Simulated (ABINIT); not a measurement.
# In2SbAs (P1) in ABINIT: single point with LDA

Aim: the single point of In2SbAs with LDA.

Everything below comes from runs of ABINIT 10.8.3 (patched build). Logs are shortened: lines on timing, memory, paths and dates and some standing lists are left out, and cuts for length are marked. The log counts tension as positive stress, the text compression.

## (1) Starting point

The typed cell holds 4 atoms: a = 8.520 Å, b = 7.526 Å, c = 7.994 Å, α = 38.31°, β = 32.80°, γ = 33.11°.

The cell comes from a database or a generator and needn't be the stable form of this composition.

## (2) Single point, LDA

The input, run.abi:

```
# Pseudopotentials
pp_dirpath "./"
pseudos "In.hgh, Sb.hgh, As.hgh"

# Structure
acell 3*1.0
rprim
     6.0178698825     2.6869705284    14.6888007266
    -2.7274385409     3.1652544280    13.5950147357
     2.0594216787    -5.2136395392    14.0288396345
ntypat 3
znucl 49 51 33
natom 4
typat 1 1 2 3
xred
     0.0060029400     0.0028052300     0.9729342800
     0.4665940500     0.4972103200     0.5595085200
     0.3582581900     0.3940989500     0.3520436800
     0.9191448300     0.8558855000     0.8655135300
chkprim 0
chksymtnons 0
tolsym 1.0e-6

# Plane-wave basis
ecut 18.0

# k points
kptopt 1
ngkpt 5 5 5
nshiftk 1
shiftk 0.0 0.0 0.0

# Exchange and correlation
ixc 7

# Bands and occupations
nband 12
occopt 3
tsmear 0.00183747

# SCF cycle
nstep 100
tolvrs 1.0e-10

# Output
iomode 3
prtwf 0
prtden 0
prteig 0
prtebands 0
prtvol 2
```

Potentials or basis: HGH LDA.

The run is started by

```
$ abinit run.abi > log 2>&1
```

run.abo:

```text
.Version 10.8.3 of ABINIT
 Symmetries : space group P1 (#  1); Bravais aP (primitive triclinic)
================================================================================
 Values of the parameters that define the memory need of the present run
     intxc =       0    ionmov =       0      iscf =       7    lmnmax =       6
     lnmax =       6     mgfft =      64  mpssoang =       3    mqgrid =    3001
     natom =       4  nloc_mem =       1    nspden =       1   nspinor =       1
    nsppol =       1      nsym =       1    n1xccc =       0    ntypat =       3
    occopt =       3   xclevel =       1
       mpw =        3612          nfft =      230400          nkpt =          63
================================================================================
================================================================================

--------------------------------------------------------------------------------
------------- Echo of variables that govern the present computation ------------
--------------------------------------------------------------------------------
 -outvars: echo values of preprocessed input variables --------
            acell      1.0000000000E+00  1.0000000000E+00  1.0000000000E+00 Bohr
              amu      1.14820000E+02  1.21753000E+02  7.49215900E+01
          chkprim           0
      chksymtnons           0
             ecut      1.80000000E+01 Hartree
              ixc           7
         kptrlatt        5    0    0      0    5    0      0    0    5
          kptrlen      4.41320583E+01
            natom           4
            nband          12
            ngfft          64      60      60
             nkpt          63
            nstep         100
             nsym           1
           ntypat           3
           occopt           3
           prtden           0
        prtebands           0
           prteig           0
           prtvol           2
            prtwf           0
            rprim      6.0178698825E+00  2.6869705284E+00  1.4688800727E+01
                      -2.7274385409E+00  3.1652544280E+00  1.3595014736E+01
                       2.0594216787E+00 -5.2136395392E+00  1.4028839635E+01
          spgroup           1
           tolsym      1.00000000E-06
           tolvrs      1.00000000E-10
           tsmear      1.83747000E-03 Hartree
            typat      1  1  2  3
           xangst      1.0753705205E+00 -2.6710323642E+00  7.2896553277E+00
                       1.3780069138E+00 -4.7389996391E-02  1.1357489138E+01
                       9.5573473229E-01  1.9824237488E-01  8.2334303960E+00
                       2.6349724171E+00  3.5260923126E-01  1.9727229906E+01
            xcart      2.0321557676E+00 -5.0475196417E+00  1.3775452122E+01
                       2.6040556667E+00 -8.9554114287E-02  2.1462543949E+01
                       1.8060768930E+00  3.7462379507E-01  1.5558928525E+01
                       4.9793762177E+00  6.6633487656E-01  3.7279061745E+01
             xred      6.0029400000E-03  2.8052300000E-03  9.7293428000E-01
                       4.6659405000E-01  4.9721032000E-01  5.5950852000E-01
                       3.5825819000E-01  3.9409895000E-01  3.5204368000E-01
                       9.1914483000E-01  8.5588550000E-01  8.6551353000E-01
            znucl       49.00000   51.00000   33.00000

================================================================================

 chkinp: Checking input parameters for consistency.

================================================================================
== DATASET  1 ==================================================================

--- !DatasetInfo
iteration_state: {dtset: 1, }
dimensions: {natom: 4, nkpt: 63, mband: 12, nsppol: 1, nspinor: 1, nspden: 1, mpw: 3612, }
cutoff_energies: {ecut:  18.0, pawecutdg:  -1.0, }
electrons: {nelect:   1.60000000E+01, charge:   0.00000000E+00, occopt:   3.00000000E+00, tsmear:   1.83747000E-03, }
meta: {optdriver: 0, ionmov: 0, optcell: 0, iscf: 7, paral_kgb: 0, }
...

 Exchange-correlation functional for the present dataset will be:
  LDA: Perdew-Wang 92 LSD fit to Ceperley-Alder data - ixc=7
  J.P.Perdew and Y.Wang, PRB 45, 13244 (1992)

 Real(R)+Recip(G) space primitive vectors, cartesian coordinates (Bohr,Bohr^-1):
 R(1)=  6.0178699  2.6869705 14.6888007  G(1)=  0.1170483  0.0672745  0.0078191
 R(2)= -2.7274385  3.1652544 13.5950147  G(2)= -0.1160258  0.0550022  0.0374734
 R(3)=  2.0594217 -5.2136395 14.0288396  G(3)= -0.0101169 -0.1237407  0.0267802
 Unit cell volume ucvol=  9.8492938E+02 bohr^3
 Angles (23,13,12)=  3.83079725E+01  3.27967010E+01  3.31149155E+01 degrees

 getcut: wavevector=  0.0000  0.0000  0.0000  ngfft=  64  60  60
         ecut(hartree)=     18.000   => boxcut(ratio)=   2.07982

--- Pseudopotential description ------------------------------------------------
- pspini: atom type   1  psp file is ./In.hgh
    3    1    2    0      2001   0.00000      pspcod,pspxc,lmax,lloc,mmax,r2well

 pspatm : COMMENT -
[... 106 lines left out ...]
   0.4000  0.0000  0.0000    1  9.29555E-14 kpt; spin; max resid(k); each band:
  1.42E-17 9.19E-18 6.61E-17 7.76E-17 4.57E-17 5.63E-17 3.81E-17 4.54E-17
  5.67E-17 5.28E-17 7.51E-17 9.30E-14
   0.0000  0.2000  0.0000    1  2.33521E-10 kpt; spin; max resid(k); each band:
  2.59E-17 3.11E-17 2.18E-17 4.40E-17 4.56E-17 5.08E-17 4.58E-17 3.08E-17
  3.31E-17 4.36E-17 6.42E-17 2.34E-10
   0.2000  0.2000  0.0000    1  2.53845E-07 kpt; spin; max resid(k); each band:
  2.52E-17 2.96E-17 2.37E-17 6.54E-17 6.69E-17 2.78E-17 2.21E-17 2.96E-17
  3.75E-17 4.78E-17 1.52E-11 2.54E-07
   0.4000  0.2000  0.0000    1  3.14770E-13 kpt; spin; max resid(k); each band:
  1.71E-17 1.46E-17 4.78E-17 8.17E-17 5.35E-17 4.74E-17 4.11E-17 2.00E-17
[... 157 lines left out ...]
   0.0000 -0.2000  0.4000    1  3.19989E-13 kpt; spin; max resid(k); each band:
  1.59E-17 9.68E-18 4.81E-17 6.86E-17 7.64E-17 5.74E-17 5.37E-17 2.46E-17
  3.81E-17 3.64E-16 2.87E-15 3.20E-13
   0.2000 -0.2000  0.4000    1  2.15840E-14 kpt; spin; max resid(k); each band:
  1.82E-17 1.55E-17 4.38E-17 7.40E-17 7.17E-17 6.45E-17 7.61E-17 1.50E-17
  3.27E-17 4.23E-17 8.40E-17 2.16E-14
   0.4000 -0.2000  0.4000    1  5.62870E-11 kpt; spin; max resid(k); each band:
  2.03E-17 2.49E-17 4.43E-17 6.07E-17 5.50E-17 5.97E-17 3.87E-17 5.06E-17
  5.24E-17 9.13E-17 7.58E-17 5.63E-11
  -0.4000 -0.2000  0.4000    1  8.51004E-11 kpt; spin; max resid(k); each band:
  1.86E-17 2.10E-17 3.92E-17 5.87E-17 5.34E-17 6.73E-17 4.25E-17 4.16E-17
  3.20E-17 9.55E-17 1.55E-14 8.51E-11
  -0.2000 -0.2000  0.4000    1  8.83238E-13 kpt; spin; max resid(k); each band:
  1.56E-17 1.76E-17 4.57E-17 4.57E-17 5.09E-17 4.23E-17 4.08E-17 4.23E-17
  3.85E-17 4.57E-17 3.85E-17 8.83E-13
 reduced coordinates (array xred) for    4 atoms
       0.006002940000      0.002805230000      0.972934280000
       0.466594050000      0.497210320000      0.559508520000
       0.358258190000      0.394098950000      0.352043680000
       0.919144830000      0.855885500000      0.865513530000
 rms dE/dt=  2.3480E-01; max dE/dt=  4.3607E-01; dE/dt below (all hartree)
    1      -0.234943524991     -0.112709815498     -0.099188170405
    2      -0.025770907640      0.386911627124      0.436072859721
    3      -0.099035660545     -0.178963036598     -0.224220804901
    4       0.359755775359     -0.095233752871     -0.112658405817

 cartesian coordinates (angstrom) at end:
    1      1.07537052048774    -2.67103236416523     7.28965532771637
    2      1.37800691378064    -0.04738999639123    11.35748913812347
    3      0.95573473228850     0.19824237487966     8.23343039602703
    4      2.63497241713441     0.35260923126443    19.72722990601538

 cartesian forces (hartree/bohr) at end:
    1      0.01341904180205     0.00973138936853     0.00871704531730
    2      0.05231985481307     0.03441267694243    -0.02597540848976
    3     -0.01144076690636    -0.01123929840961     0.01348549789478
    4     -0.05429812970876    -0.03290476790135     0.00377286527768
 frms,max,avg= 2.8034793E-02 5.4298130E-02  -6.741E-09  4.857E-09 -9.484E-08 h/b

 cartesian forces (eV/Angstrom) at end:
    1      0.69003487348044     0.50040816108613     0.44824849280453
    2      2.69039510637395     1.76957099697476    -1.33570920899120
    3     -0.58830788823882    -0.57794796159749     0.69345218316731
    4     -2.79212209161556    -1.69203119646340     0.19400853301936
 frms,max,avg= 1.4416070E+00 2.7921221E+00  -3.466E-07  2.498E-07 -4.877E-06 e/A
 length scales=  1.000000000000  1.000000000000  1.000000000000 bohr
              =  0.529177210544  0.529177210544  0.529177210544 angstroms
 Fermi (or HOMO) energy (hartree) =   0.00754   Average Vxc (hartree)=  -0.26763
 Eigenvalues (hartree) for nkpt=  63  k points:
 kpt#   1, nband= 12, wtk=  0.00800, kpt=  0.0000  0.0000  0.0000 (reduced coord)
  -0.40739   -0.33467   -0.18395   -0.07491   -0.04254   -0.01881   -0.01014   -0.00019
   0.01112    0.01941    0.08842    0.12009
      occupation numbers for kpt#   1
   2.00000    2.00000    2.00000    2.00000    2.00000    2.00000    1.99987    1.97070
   0.24947    0.00312    0.00000    0.00000
 kpt#   2, nband= 12, wtk=  0.01600, kpt=  0.2000  0.0000  0.0000 (reduced coord)
  -0.40079   -0.32719   -0.18538   -0.12075   -0.08625   -0.04162   -0.02081   -0.00215
   0.02918    0.05800    0.12523    0.13238
      occupation numbers for kpt#   2
   2.00000    2.00000    2.00000    2.00000    2.00000    2.00000    2.00000    1.98981
   0.00002    0.00000    0.00000    0.00000
 kpt#   3, nband= 12, wtk=  0.01600, kpt=  0.4000  0.0000  0.0000 (reduced coord)
  -0.38795   -0.31265   -0.19749   -0.17060   -0.09343   -0.06649   -0.04782   -0.04341
   0.04999    0.05930    0.11673    0.15701
      occupation numbers for kpt#   3
   2.00000    2.00000    2.00000    2.00000    2.00000    2.00000    2.00000    2.00000
[... 346 lines left out ...]
      occupation numbers for kpt#  61
   2.00000    2.00000    2.00000    2.00000    2.00000    2.00000    2.00000    2.00000
   0.00002    0.00000    0.00000    0.00000
 kpt#  62, nband= 12, wtk=  0.01600, kpt= -0.4000 -0.2000  0.4000 (reduced coord)
  -0.39597   -0.32714   -0.16595   -0.14916   -0.08784   -0.06996   -0.05370   -0.02874
   0.04567    0.08462    0.12446    0.14292
      occupation numbers for kpt#  62
   2.00000    2.00000    2.00000    2.00000    2.00000    2.00000    2.00000    2.00000
   0.00000    0.00000    0.00000    0.00000
 kpt#  63, nband= 12, wtk=  0.01600, kpt= -0.2000 -0.2000  0.4000 (reduced coord)
  -0.39394   -0.32355   -0.17735   -0.16018   -0.07983   -0.06094   -0.05261   -0.02943
   0.03390    0.07453    0.09666    0.14970
      occupation numbers for kpt#  63
   2.00000    2.00000    2.00000    2.00000    2.00000    2.00000    2.00000    2.00000
   0.00000    0.00000    0.00000    0.00000
 Total charge density [el/Bohr^3]
)     Maximum=    1.1205E-01  at reduced coord.    0.0938    0.7333    0.7667
)Next maximum=    1.1181E-01  at reduced coord.    0.1094    0.7333    0.7500
)     Minimum=    1.0614E-06  at reduced coord.    0.3594    0.3833    0.3667
)Next minimum=    1.0694E-06  at reduced coord.    0.3750    0.3833    0.3500
   Integrated=    1.6000E+01

--- !EnergyTerms
iteration_state     : {dtset: 1, }
comment             : Components of total free energy in Hartree
kinetic             :  5.41466437175340E+00
hartree             :  2.13266533609774E+00
xc                  : -4.31010659421660E+00
Ewald energy        : -1.39443968797640E+01
psp_core            :  1.22739737066056E+00
local_psp           : -7.53352462584666E+00
non_local_psp       :  9.60570578918447E-01
internal            : -1.60527304423971E+01
'-kT*entropy'       : -3.08772506428118E-04
total_energy        : -1.60530392149035E+01
total_energy_eV     : -4.36825450498620E+02
band_energy         : -2.51212835395441E+00
...

 Cartesian components of stress tensor (hartree/bohr^3)
  sigma(1 1)= -4.05570713E-05  sigma(3 2)=  6.71881975E-05
  sigma(2 2)=  1.82950178E-04  sigma(3 1)=  2.04492524E-04
  sigma(3 3)=  8.70806775E-05  sigma(2 1)= -1.91991259E-04

-Cartesian components of stress tensor (GPa)         [Pressure= -2.2505E+00 GPa]
- sigma(1 1)= -1.19323023E+00  sigma(3 2)=  1.97674502E+00
- sigma(2 2)=  5.38258007E+00  sigma(3 1)=  6.01637778E+00
- sigma(3 3)=  2.56200199E+00  sigma(2 1)= -5.64857787E+00

== END DATASET(S) ==============================================================
================================================================================

 -outvars: echo values of variables after computation  --------
            acell      1.0000000000E+00  1.0000000000E+00  1.0000000000E+00 Bohr
           etotal     -1.6053039215E+01
            fcart      1.3419041802E-02  9.7313893685E-03  8.7170453173E-03
                       5.2319854813E-02  3.4412676942E-02 -2.5975408490E-02
                      -1.1440766906E-02 -1.1239298410E-02  1.3485497895E-02
                      -5.4298129709E-02 -3.2904767901E-02  3.7728652777E-03
            rprim      6.0178698825E+00  2.6869705284E+00  1.4688800727E+01
                      -2.7274385409E+00  3.1652544280E+00  1.3595014736E+01
                       2.0594216787E+00 -5.2136395392E+00  1.4028839635E+01
           strten     -4.0557071309E-05  1.8295017790E-04  8.7080677541E-05
                       6.7188197546E-05  2.0449252445E-04 -1.9199125932E-04
           xangst      1.0753705205E+00 -2.6710323642E+00  7.2896553277E+00
                       1.3780069138E+00 -4.7389996391E-02  1.1357489138E+01
                       9.5573473229E-01  1.9824237488E-01  8.2334303960E+00
                       2.6349724171E+00  3.5260923126E-01  1.9727229906E+01
             xred      6.0029400000E-03  2.8052300000E-03  9.7293428000E-01
                       4.6659405000E-01  4.9721032000E-01  5.5950852000E-01
                       3.5825819000E-01  3.9409895000E-01  3.5204368000E-01
                       9.1914483000E-01  8.5588550000E-01  8.6551353000E-01
 Calculation completed.
```

It took 2.5 min on 1 thread of Intel Xeon 6975P-C (Granite Rapids), shared host; peak memory 0.14 GiB.

What came out:

- Free energy: -436.8255 eV
- Pressure: -2.3 GPa
- Largest force: 3.486 eV/Å
- Band gap on the k mesh: none (metal or under the smearing width)
- Valence electrons inside the program's atomic spheres: In 0.67; Sb 1.53; As 2.42

Forces on the atoms (eV/Å):
```
In   0.690  0.500  0.448
In   2.690  1.770 -1.336
Sb  -0.588 -0.578  0.693
As  -2.792 -1.692  0.194
```

Stress tensor (GPa, compression positive):
```
 1.19  5.65 -6.02
 5.65 -5.38 -1.98
-6.02 -1.98 -2.56
```

Levels at points of the mesh, in eV from the Fermi level:
```csv
k point,band 4,band 5,band 6,band 7,band 8,band 9,band 10,band 11,band 12
"(0.00, 0.00, 0.00)",-2.24,-1.36,-0.72,-0.48,-0.21,0.10,0.32,2.20,3.06
```

Caveat: HGH potentials are hard and often keep d shells in the core, so these values are rough; forces of over 1 eV/Å show positions far from the minimum, so gaps and moduli don't describe the material at rest. The run has no spin-orbit coupling, so splittings on Sb are missing.
